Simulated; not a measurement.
# HfZrW4: how the energy converges with the cutoff

HfZrW4, F-43m, a = 7.613 Å. The structure is a Materials Project entry; whether it is the stable form wasn't checked. The program: PBE, PAW, cutoff varied, Γ-centred 8×8×8 mesh on 6 atoms, Gaussian smearing 0.10 eV; no spin polarisation. Single points at one geometry, the cutoff alone changed; ΔE is the energy at zero smearing over the run at 850 eV (runs within 0.3 meV/atom of it are left out). The runs up to 380 eV lie under the cutoff recommended for these PAW datasets.

| cutoff (eV) | ΔE (meV/atom) |
| --- | --- |
| 150 | 19708.73 |
| 200 | 3644.70 |
| 250 | 525.28 |
| 300 | 47.12 |
| 350 | 3.97 |
| 380 | 2.22 |
| 420 | 1.20 |
| 460 | ? |

Q: Assume ΔE falls exponentially with the cutoff, fit y = ln ΔE against x, the cutoff in eV, to the other rows, and predict the missing value.

A: y = 9.889, 8.201, 6.264, 3.853, 1.379, 0.798, 0.182. Means x = 292.9, y = 4.3666; Σ(Δx)² = 57943, ΣΔxΔy = -2244; the slope is their ratio. y = 15.71 − 0.03872 x, a factor of ten per 59 eV. At 460 eV this gives ΔE = 0.12 meV/atom. The run gave 0.52, a ratio of 0.23. Between neighbouring rows the decay runs from a factor of ten per 47 eV to one per 150 eV, so one exponential is only a rough guide.

Cost: 12 of the runs behind this (PBE single point; inputs of 6 atoms) took 3.2 to 20 s of wall time each (median 7.9 s), on one thread (processor not recorded). The program was a development build.
